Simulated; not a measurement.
Input file:

```yaml
crystal:
  lattice:
    - [1.5457519742, 0.8924403184, 5.5111167969]
    - [-1.5457519742, 0.8924403184, 5.5111167969]
    - [0.0, -1.7848806368, 5.5111167969]
  atoms:
    - { symbol: Sc, position: [0.5, 0.5, 0.5] }
    - { symbol: Cu, position: [0.0, 0.0, 0.0] }
    - { symbol: O, position: [0.1063293113, 0.1063293113, 0.1063293113] }
    - { symbol: O, position: [0.8936706887, 0.8936706887, 0.8936706887] }
basis:
  ecutwfc: 420
kpoints:
  mp_grid: { grid: [12, 12, 12] }
hamiltonian:
  xc: lda
scf:
  occupations: { method: gaussian, width: 0.02 }
output:
  forces: true
  stress: true
  eigenvalues: true
relax:
  adjacent_minimum: "off"
  f_tol: 0.01
  max_steps: 30
  cell: { stress_tol: 0.1, fix: [volume] }
```

Launched with
```bash
dft run input.yaml --threads 1 --pin off --max-ram 2560MiB --backend cpu --events-out ev --progress --plain --runs-dir out
```

All numbers below come from an electronic-structure code, DFT LDA, scalar-relativistic, plane waves, PAW.

Part of what the program printed, abridged (final results; tables in files aren't shown):

```
SCF 5 converged in 6 iterations: F = -9759.890238 eV  dr2 = 1.73e-12
SCF converged after 6 iterations
Free energy (F): -9759.890238 eV
Harris-Foulkes:  -9759.890238 eV  (|F-HF|=0.00e0)
Internal energy: -9759.890238 eV  (E = F + TS)
E sigma→0 (E₀):  -9759.890238 eV
Fermi energy:    11.780621 eV
--- Per-component energies (eV) ---
  E_band       = -576.139157
  E_kinetic    = 919.468280
  E_local      = -6341.160734  (includes V_loc(G=0)·N_el)
  E_nonlocal   = 580.752352
  E_hartree    = 2671.926291
  E_xc         = -339.966847
  E_vxc        = -434.198443  (∫ρ·V_xc dr)
  E_paw        = -2799.174180  (= ΣΔE_a)
  E_vpaw       = -644.858344  (= ΣTr[D̂ρ^β])
  E_aug_tail   = 0.005252  (compensation charges beyond the density's cutoff)
  E_ewald      = -4452.689078
  E_core_change = 0.948426  (= ΣΔE_core)
  E_smearing   =  0.000000  (= −TS)
--- Forces (eV/Å), atoms counted from 1 ---
  atom   1  Sc     0.00000000     0.00000000     0.00000000
  atom   2  Cu     0.00000000     0.00000000     0.00000000
  atom   3  O      0.00000000     0.00000000     0.00040349
  atom   4  O      0.00000000     0.00000000    -0.00040349
--- Stress (GPa, compression-positive) ---
       10.656688       0.000000       0.000000
        0.000000      10.656688       0.000000
        0.000000       0.000000      10.664899
  P = ⅓ Tr σ = 10.6594 GPa (106.594 kbar)
--- Band table (eV; the first three rows and the last of 189) ---
  k-point 0: bands = ["-99.8878", "-57.9598", "-57.6029", "-57.6029", "-37.0681", "-16.2982", "-15.7458", "-15.7458", "-8.1712", "-6.5174", "3.3648", "5.8577", "5.8577", "7.2236", "7.3637", "8.4751", "8.4751", "9.1933", "9.1933", "9.6484", "9.6484", "13.5350", "14.3791", "14.3791", "15.4955", "17.9621"]
  k-point 1: bands = ["-99.8877", "-57.9598", "-57.6034", "-57.6031", "-37.0602", "-16.2785", "-15.8236", "-15.7576", "-8.0723", "-6.5657", "3.4643", "5.6917", "5.9057", "7.2996", "7.3878", "8.3584", "8.3764", "9.1813", "9.2334", "9.6666", "9.6844", "13.6311", "14.3401", "14.5010", "15.4975", "17.4445"]
  k-point 2: bands = ["-99.8877", "-57.9596", "-57.6048", "-57.6034", "-37.0388", "-16.2265", "-16.0253", "-15.7897", "-7.8114", "-6.6948", "3.7409", "5.4194", "6.0361", "6.9701", "7.5787", "8.0766", "8.3449", "9.1642", "9.3328", "9.7398", "9.7771", "13.8767", "14.2410", "14.8130", "15.4831", "17.1251"]
  k-point 188: bands = ["-99.8878", "-57.9599", "-57.6029", "-57.6029", "-37.0680", "-16.3048", "-15.7459", "-15.7459", "-7.9200", "-6.8508", "4.7802", "5.3186", "6.1480", "6.1480", "7.4376", "7.5407", "7.5407", "9.1988", "9.1988", "10.4684", "10.4684", "14.3364", "14.3364", "14.9448", "15.1817", "17.2315"]
--- Relaxed structure (4 steps of the walk, 4 accepted, 1 SCFs on fresh bases) ---
  F+E_penalty+E_count = -9759.89023831 eV   max|allowed force component| = 4.035e-4 eV/Å   (the final SCF, on the basis selected at the relaxed cell)
  cell:  # Å, volume = 45.6152 Å³
    - [1.53975136, 0.88897586, 5.55415553]
    - [-1.53975136, 0.88897586, 5.55415553]
    - [0.0, -1.77795173, 5.55415553]
  atoms:
    - { symbol: Sc, position: [0.5, 0.5, 0.5] }
    - { symbol: Cu, position: [0.0, 0.0, 0.0] }
    - { symbol: O, position: [0.10589392, 0.10589392, 0.10589392] }
    - { symbol: O, position: [0.89410607, 0.89410607, 0.89410607] }
```

The relaxation met its thresholds.

The run took 59 s on 1 thread of Arm Neoverse V1, with other jobs on the host, peak memory 0.48 GiB.